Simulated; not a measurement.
# PaO: LAPW beside PAW, part 2 of 2

Does the method matter for PaO? The same cell, functional and mesh are run with all-electron LAPW, PAW on the default files and all-electron PAW on datasets made for the crystal.

DFT PBE; a database cell (COD). «Crystal datasets» are all-electron PAW datasets made for this crystal.

## (4) All-electron PAW on datasets made for the crystal

Input file input.yaml:

```yaml
crystal:
  lattice:
    - [0.0, 2.4613, 2.4613]
    - [2.4613, 0.0, 2.4613]
    - [2.4613, 2.4613, 0.0]
  atoms:
    - { symbol: Pa, position: [0.5, 0.5, 0.5] }
    - { symbol: O, position: [0.0, 0.0, 0.0] }
kpoints:
  mp_grid: { grid: [8, 8, 8] }
  band_path:
    path:
      - [0.0, 0.0, 0.0]
      - [0.5, 0.0, 0.5]
      - [0.625, 0.25, 0.625]
      - [0.375, 0.375, 0.75]
      - [0.0, 0.0, 0.0]
      - [0.5, 0.5, 0.5]
      - [0.5, 0.25, 0.75]
      - [0.5, 0.0, 0.5]
    npoints: 8
scf:
  occupations: { method: fermi_dirac, width: 0.03 }
hamiltonian:
  xc: pbe
  pseudopotentials: { kind: all_electron, datasets: crystal }
output:
  forces: true
  stress: true
  eigenvalues: true
  efg: { contact_densities: true }
```

Log:

```text
hamiltonian.pseudopotentials.datasets: crystal makes datasets for this crystal and solves the spheres of its atoms anew in each pass: cutoff 320.0 eV, the density's 1280.0 eV; for an error of 0.50 meV an atom under PBE, 1.0 meV for the cell; an energy difference from a run of another recipe may be off by several times the error for the cell, under r2SCAN by more, where some 0.1 meV an atom stays at smaller errors; O in spheres of 1.085 Å, 6 of its electrons in bands; Pa in spheres of 1.376 Å, 13 of its electrons in bands, 10 on its site; only band paths and densities of states list, in semicore columns, the levels of the semicore shells that are solved separately: 5d of Pa
band count auto-derived: 22 (N_el = 19.0; filled up to band 10; 14 by the electrons, moments and atoms)
Pa: output.efg is read without spin–orbit coupling, which moves field gradients at and beside such atoms by some per cent and up to a factor of two; PAW files take it under magnetization.noncollinear and magnetization.spin_orbit
Engine: dft
Pseudopotentials: kind: all_electron
Pseudopotential: Pa, paw, valence charge 23, recommended cutoff 320 eV (normal), Koelling and Harmon's equation, gaussian nucleus
Pseudopotential: O, paw, valence charge 6, recommended cutoff 320 eV (normal), Koelling and Harmon's equation, gaussian nucleus
Functional definition: PBE
  parameter kappa = 0.804
  parameter beta = 0.06672455060314922
  exchange = pbe_x(kappa = kappa, mu = beta*pi^2/3)
  correlation = pbe_c(beta = beta)
Crystal: 2 atoms, lattice volume = 29.821 Å³
Basis set: ecut = 320 eV, 387 PW (Γ), exchange–correlation on 48×48×48 points (8 copies of the dense FFT grid, shifted against one another)
Bands: 22, of which v1, the nominal top of the filled ones, is band 10 counted from 1 (9 counted from 0)
Symmetry: 48 space group operations
Space group: Fm-3m (ITA 225), of the structure as read, at distance tolerance 3.1e-5 Å
k-points: 29 of 512
Non-local potential: Pa, projectors of the file, l = 0: 2, l = 1: 2, l = 2: 1, l = 3: 2
Non-local potential: O, projectors of the file, l = 0: 2, l = 1: 2
PAW form: soft (Blöchl's): semilocal exchange-correlation on the pseudo side does not see the compensation charge
PAW one-centre angular grid: Pa, 590 points (default); XC on its mesh's 1799 points in the sphere
PAW one-centre angular grid: O, 110 points (default); XC on its mesh's 1971 points in the sphere
Initial density: superposition of atomic densities (neutral atoms: chi_scale 0, normalization atom)
Initial wavefunctions: pseudopotential atomic-orbital guess
Functional: x = pbe(κ = 0.804, μ = 0.2195149727645171), c = pbe(β = 0.06672455060314922)
iter 1 solved again at ethr=8.23e-2 eV; its pass at ethr=1.00e-1 eV (dr2=1.56e1 eV) is discarded
SCF iter   1: F=—  HF=-741952.894810 eV  |F-HF|=—  |Δ(HF+E_count)|=         —  Δρ=2.10e-1  dr2=1.60e1  ethr=8.23e-2  ⟨swp⟩=2.0  Hψ=3278  notcnv=0
preconditioner: auto → none  [insulator: Δε(μ)=0.085 eV  Ē_g=17.518 eV  σ=0.030 eV  W_gap=0.57  n_scr=8 (ndim 8)  ℏωp=28.0 eV  f_vac=0.000  D(μ)=1.29/eV (n_scr^D=14)  ε∞_Penn≈3.6]
SCF iter   2: F=—  HF=-741953.174870 eV  |F-HF|=—  |Δ(HF+E_count)|=   2.80e-1  Δρ=2.60e-1  dr2=2.31e1  ethr=8.23e-2  ⟨swp⟩=3.0  Hψ=1725  notcnv=0
iter 3 solved again at ethr=6.58e-4 eV; its pass at ethr=8.23e-2 eV (dr2=1.25e-1 eV) is discarded
SCF iter   3: F=—  HF=-741949.298415 eV  |F-HF|=—  |Δ(HF+E_count)|=    3.88e0  Δρ=2.34e-2  dr2=1.39e-1  ethr=6.58e-4  ⟨swp⟩=3.1  Hψ=2861  notcnv=0
SCF iter   4: F=—  HF=-741949.421098 eV  |F-HF|=—  |Δ(HF+E_count)|=   1.23e-1  Δρ=4.31e-2  dr2=6.85e-1  ethr=6.58e-4  ⟨swp⟩=3.0  Hψ=1838  notcnv=0  defer=1
SCF iter   5: F=—  HF=-741949.312210 eV  |F-HF|=—  |Δ(HF+E_count)|=   1.09e-1  Δρ=1.44e-2  dr2=6.24e-2  ethr=6.58e-4  ⟨swp⟩=3.0  Hψ=1667  notcnv=0
SCF iter   6: F=—  HF=-741949.300654 eV  |F-HF|=—  |Δ(HF+E_count)|=   1.16e-2  Δρ=4.04e-3  dr2=4.90e-3  ethr=3.29e-4  ⟨swp⟩=2.0  Hψ=1669  notcnv=0  defer=1
SCF iter   7: F=—  HF=-741949.300843 eV  |F-HF|=—  |Δ(HF+E_count)|=   1.89e-4  Δρ=1.99e-3  dr2=1.62e-3  ethr=2.58e-5  ⟨swp⟩=2.3  Hψ=971  notcnv=0  defer=1
SCF iter   8: F=—  HF=-741949.300627 eV  |F-HF|=—  |Δ(HF+E_count)|=   2.16e-4  Δρ=7.60e-4  dr2=2.33e-4  ethr=8.54e-6  ⟨swp⟩=2.0  Hψ=1357  notcnv=0  defer=1
SCF iter   9: F=—  HF=-741949.300593 eV  |F-HF|=—  |Δ(HF+E_count)|=   3.42e-5  Δρ=9.58e-5  dr2=3.09e-6  ethr=1.23e-6  ⟨swp⟩=2.0  Hψ=950  notcnv=0  defer=1
SCF iter  10: F=—  HF=-741949.300588 eV  |F-HF|=—  |Δ(HF+E_count)|=   5.19e-6  Δρ=1.16e-4  dr2=5.92e-6  ethr=1.63e-8  ⟨swp⟩=3.0  Hψ=1128  notcnv=0  defer=1
SCF iter  11: F=-741949.300587 eV  HF=-741949.300587 eV  |F-HF|=3.76e-8  |Δ(HF+E_count)|=   9.23e-7  Δρ=1.09e-5  dr2=5.26e-8  ethr=1.63e-8  ⟨swp⟩=2.4  Hψ=963  notcnv=0
SCF 1 converged in 11 iterations: F = -741949.300582 eV  dr2 = 5.26e-8
  Residual-converged pass: ⟨swp⟩=4.7  Hψ=1513  notcnv=0  max |occ|·‖R‖ = 5.2e-6 eV (tolerance 5.3e-6 eV)  dr2=5.30e-8  dr2_onsite=1.25e-8  max |Δocc| = 1.3e-8
NSCF: frozen V_eff on 57 k-points
SCF converged after 11 iterations
Free energy (F): -741949.300582 eV
Harris-Foulkes:  -741949.300582 eV  (|F-HF|=3.76e-8)
Internal energy: -741949.282811 eV  (E = F + TS)
E sigma→0 (E₀):  -741949.291696 eV
Entropy (-TS):   -0.017771 eV (-8.885 meV/atom)
Past the cutoff: the bands carry plane waves up to 1.75 times it, of which those up to 1.5 times it add -0.000311 eV an atom, each by itself; the spheres take 0.000171 eV an atom off the energy for waves past 1.75 times it
By the cutoff:   a pressure is off by up to 0.007 GPa (1.2 times the spheres' own share and the shells' term, over an atom's volume, and 0.004 GPa: a bound that held against runs at twice the plane waves)
Past the cutoffs: a stress includes 0.0016 GPa for waves and charges beyond them, in addition to the slope of what the spheres take
In the spheres:  the bands' charges fall short by 7.3e-7 e at most (sound up to 1e-3), those of shells solved beside the bands by 5.8e-10 e (sound up to 5e-4)
Fermi energy:    26.113006 eV
--- Per-component energies (eV) ---
  The terms above E_closure are by the made datasets' own strengths, without shells solved beside the bands.
--- Forces (eV/Å), atoms counted from 1 ---
  atom   1  Pa     0.00000000    -0.00000000    -0.00000000
  atom   2  O     -0.00000000     0.00000000    -0.00000000
  max |Σ_I F_I| component: 3.39e-29 eV/Å
--- Stress (GPa, compression-positive) ---
        1.109905      -0.000000       0.000000
       -0.000000       1.109905      -0.000000
        0.000000      -0.000000       1.109905
  P = ⅓ Tr σ = 1.1099 GPa (11.099 kbar)
  It holds what live shells' own plane waves past their cutoff add
--- PAW observables at the nuclei: V_zz in 10²¹ V/m², potentials from the cell's mean, atoms counted from 1 ---
  atom   1  Pa V_zz =    +0.000000   η = 0.0000   by run symmetry: forbidden
            electrostatic potential = -20822.371232 V   contact ρ = 33706815.910049 e/Å³
  atom   2  O  V_zz =    +0.000000   η = 0.0000   by run symmetry: forbidden
            electrostatic potential = -637.180032 V   contact ρ = 2158.995708 e/Å³
--- Band table (eV; the first three rows and the last of 29) ---
  k-point 0: bands = ["-16.3871", "5.0711", "8.0380", "8.0380", "8.0380", "19.7590", "19.7590", "19.7590", "25.0506", "25.1995", "26.1520", "26.1520", "26.1520", "27.7320", "27.7320", "27.7320", "28.2275", "28.2275", "28.2275", "29.3135"]
  k-point 1: bands = ["-16.3469", "4.6035", "8.0079", "8.0079", "8.3212", "19.3130", "19.5375", "19.5375", "24.6184", "26.1319", "26.1471", "26.1471", "26.8204", "27.7141", "27.7141", "27.7403", "28.1925", "28.1925", "28.2781", "30.2525"]
  k-point 2: bands = ["-16.2481", "3.7104", "7.9364", "7.9364", "8.7681", "18.5052", "19.0556", "19.0556", "24.5456", "26.1480", "26.1480", "27.1467", "27.4688", "27.4688", "27.7603", "27.8439", "28.8920", "28.8920", "29.1553", "32.0801"]
  k-point 28: bands = ["-16.0152", "3.9680", "6.1294", "6.1294", "8.5807", "18.5458", "20.8937", "20.8937", "24.9622", "24.9622", "26.6718", "26.6718", "27.1447", "27.2662", "27.3258", "28.9859", "28.9859", "30.4759", "34.1551", "34.2469"]
```

Wall time 11 s (1 thread, shared host).

Read from it: pressure 1.11 GPa; no gap.

```tsv
atom	contact density (e/Å³)
Pa1	3.370682e+07
O2	2158.996
```

## (5) Comparison

| method | pressure (GPa) | SCF cycles, all passes |
| --- | --- | --- |
| LAPW | 1.11 | 11 |
| PAW | 1.13 | 6 |
| crystal datasets | 1.11 | 11 |

## (6) Summary of results

The summary covers parts 1 to 2.

| quantity | value |
| --- | --- |
| pressure | LAPW 1.11, PAW 1.13, crystal datasets 1.11 GPa |
| gap (LAPW) | none |
| Bader charges (PAW) | Pa1 +1.40, O2 -1.40 e |

What this shows: At this geometry the cell is under compression of 1.1 GPa, so it would expand if let go. With 53 electrons in the bands of a cell, and no spin, a band must be partly filled: it is a metal at this level. Pa 5f carries the largest share, 84 %, of the projected states within 0.3 eV of the Fermi level. The projection holds only the free atom's occupied shells (Pa 7s, Pa 6p, Pa 6d, Pa 5f, O 2s, O 2p in this range). PAW lies +0.02 GPa from LAPW in pressure. Spin-orbit coupling is left out, though the cell holds Pa; in elements this heavy it can shift bands and gaps by tenths of an eV. The 5f states are treated without spin polarisation or U, which may not suit them. PaO has an odd count of electrons, so a run without spin can force a false metal and spoil its energy.
